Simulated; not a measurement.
# All-electron DFT: Th₃N₄

System: Th₃N₄, its database cell sheared and its atoms displaced.

PBE on full-potential LAPW: scalar relativity, no spin–orbit coupling, point nucleus. Coarse mesh: 2×2×2 (half-step shift), σ = 0.15 eV (Fermi–Dirac). In metals such a mesh can move stress, forces and moments by their own size. Spin-restricted. Atoms are numbered as listed.

Lattice in Å, fractional positions:
```yaml
crystal:
  lattice:
    - [1.96852, 1.33991, 8.96998]
    - [-1.91614, 1.34502, 8.95824]
    - [0.03061, -2.07768, 8.88971]
  atoms:
    - { symbol: N, position: [0.49012, 0.55973, 0.59250] }
    - { symbol: N, position: [0.74153, 0.80643, 0.83119] }
    - { symbol: Th, position: [0.11995, 0.20139, 0.18872] }
    - { symbol: Th, position: [0.32564, 0.42216, 0.43165] }
    - { symbol: Th, position: [0.89990, 0.96502, 0.98277] }
    - { symbol: N, position: [0.23643, 0.32554, 0.34942] }
    - { symbol: N, position: [0.98111, 0.05615, 0.07697] }
```

Forces in eV/Å:
```
N1   -0.065 -0.041  0.249
N2   -0.037  0.107 -0.346
Th3   0.058 -0.217  0.373
Th4   0.190 -0.475 -0.121
Th5  -0.221  0.414 -0.271
N6    0.211  0.021  0.099
N7   -0.136  0.192  0.016
```

Stress (GPa; xx, yy, zz, yz, xz, xy; compression positive): 0.76, 1.71, 3.66, -3.62, 0.22, -1.54.

* All-electron free energy E − TS (its zero hangs on the relativistic scheme and nucleus): -2165000.272 eV
* Pressure: 2.04 GPa
* Largest force: 0.542 eV/Å
